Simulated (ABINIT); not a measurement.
Runs of ABINIT 10.8.3 (patched build) on GaAs. It takes space group P6_3mc (No. 186, hexagonal). Conventional cell: a = 3.994 Å, b = 3.994 Å, c = 6.586 Å, α = 90.00°, β = 90.00°, γ = 120.00°. As (site symmetry 3m) has 4 Ga at 2.45 to 2.46 Å as nearest neighbours. Around Ga (site symmetry 3m) lie 4 As at 2.45 to 2.46 Å. Measurements of this composition are mostly on another form, of space group No. 216.

```tsv
task	level	potentials or basis	k mesh	mesh quality	gap on the mesh (eV)	pressure (GPa)	largest force (eV/Å)
single point	PBE	JTH PAW PBE v2.0	5 × 5 × 2	coarse	0.46	2.7	0.03
band structure	HCTH407	JTH PAW PBE v2.0 sp	8 × 8 × 4	not flagged	0.64	3.9	0.01
single point	PBEsol	JTH PAW PBE v2.0	3 × 3 × 2	coarse	(b)	0.3	0.06
single point	PBEsol	JTH PAW PBE v2.0	6 × 6 × 3	not flagged	0.39	(d)	0.01
band structure	RPBE	JTH PAW PBE v2.0 sp	8 × 8 × 4	not flagged	0.60	4.8	0.02
band structure	LDA-Teter	JTH PAW LDA v2.0 sp	8 × 8 × 4	not flagged	0.25	-2.3	-
single point	PBE	JTH PAW PBE v2.0	6 × 6 × 3	not flagged	0.46	2.7	0.02
single point	PBEsol	JTH PAW PBE v2.0	5 × 5 × 2	coarse	0.39	-0.4	0.02
single point	LDA	JTH PAW LDA v2.0	10 × 10 × 5	not flagged	(c)	(a)	-
band structure	LDA	JTH PAW LDA v2.0 sp	8 × 8 × 4	not flagged	0.25	-2.3	-
band structure	LDA-VWN	JTH PAW LDA v2.0 sp	8 × 8 × 4	not flagged	0.25	-2.4	-
band structure	PBE	JTH PAW PBE v2.0 sp	8 × 8 × 4	not flagged	0.48	2.8	0.01
```

Alike in all rows: no spin polarisation; cell as given; cutoff (eV) 463; smearing fermi-dirac 0.05 eV.

Question: Estimate the missing entries.

Answer: (a) -2.5; (b) 0.38; (c) 0.24; (d) -0.3.

Caveats: some runs use coarse meshes; this set keeps more shells in the core, which shifts pressures and gaps (some runs); the PAW data sets were made with another functional, which shifts forces and pressure a little (some runs); an odd mesh through Γ misses points on the zone boundary, where band edges often lie (some runs).

A k mesh can miss the band edges, and the runs leave out spin-orbit coupling on As, Ga.

The runs don't all hold the same shells in valence.

Run times: 12 timed runs behind this (inputs of 4 atoms) needed 23 s to 1.8 min of wall time each (median 85 s), on one thread of Arm Neoverse V2. For example: PBE single point (2 runs), 28 to 37 s each; LDA band structure, 80 s; RPBE band structure, 91 s; HCTH407 band structure, 1.8 min; LDA-Teter band structure, 1.8 min; PBE band structure, 1.8 min. Launch command: `abinit run.abi > log 2>&1`. Each time covers all that its run computed. The hosts were shared with other jobs, which can slow a run.
